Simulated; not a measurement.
Computed with an electronic-structure code, not measured. Plane-wave DFT: an element X is put into a periodic supercell of the crystal below and the atoms relax. X is one of the candidates, and is told by the neutral defect's formation energy over the elements (uncorrected), its moments where the run had spin, and its relaxed neighbours, eight at most.

```
cell
1.0
     0.0000    3.2848    3.2848
     3.2848    0.0000    3.2848
     3.2848    3.2848    0.0000
Te Pb
1 1
Direct
  0.0000 0.0000 0.0000
  0.5000 0.5000 0.5000
```

- host atoms in supercell: 54
- functional: PBE
- wave cutoff: 420 eV
- k mesh: 2, 2, 2
- k shift: 0, 0, 0 mesh steps
- gaussian smearing: 0.02 eV
- start displacement: 0 angstrom
- electrons started on: no chosen atoms
- candidate elements: Li, Mg, Cl, Y, Zr, Nb
- found formation energy: -0.616 eV
- found largest move from host sites: 0.18 angstrom

```json
{"supercell vector": "A", "supercell times a (host cell vectors)": "3", "supercell times b (host cell vectors)": "-3", "supercell times c (host cell vectors)": "0"}
{"supercell vector": "B", "supercell times a (host cell vectors)": "3", "supercell times b (host cell vectors)": "0", "supercell times c (host cell vectors)": "-3"}
{"supercell vector": "C", "supercell times a (host cell vectors)": "3", "supercell times b (host cell vectors)": "0", "supercell times c (host cell vectors)": "0"}
```

```
change element  change kind  change place a (host cell vectors)  change place b (host cell vectors)  change place c (host cell vectors)
             X        on Pb                                 6.5                                -2.5                                -2.5
```

```
found neighbour element  found neighbour distance (angstrom)
                     Te                                3.105
                     Te                                3.105
                     Te                                3.105
                     Te                                3.105
                     Te                                3.105
                     Te                                3.105
```

Problem. Which element is X?

Solution. Mg.

Caveats: the atoms kept the symmetry of the start, so a distorted state could lie lower; the supercell is small.

Cost: 4 timed runs behind this (inputs of 2 to 54 atoms) needed 0.91 s to 2.3 min of wall time each, on 8 threads of Arm Neoverse V2. For example: PBE cell relaxation (2 atoms), 1.1 s; PBE single point (54 atoms), 31 s; PBE relaxation (54 atoms), 2.3 min. Launch command: `dft run input.yaml --threads 8 --pin off --max-ram 16384MiB --backend cpu --events-out ev --progress --plain --runs-dir out`. This isn't a like-for-like benchmark. The machines were shared, and the program was a development build.
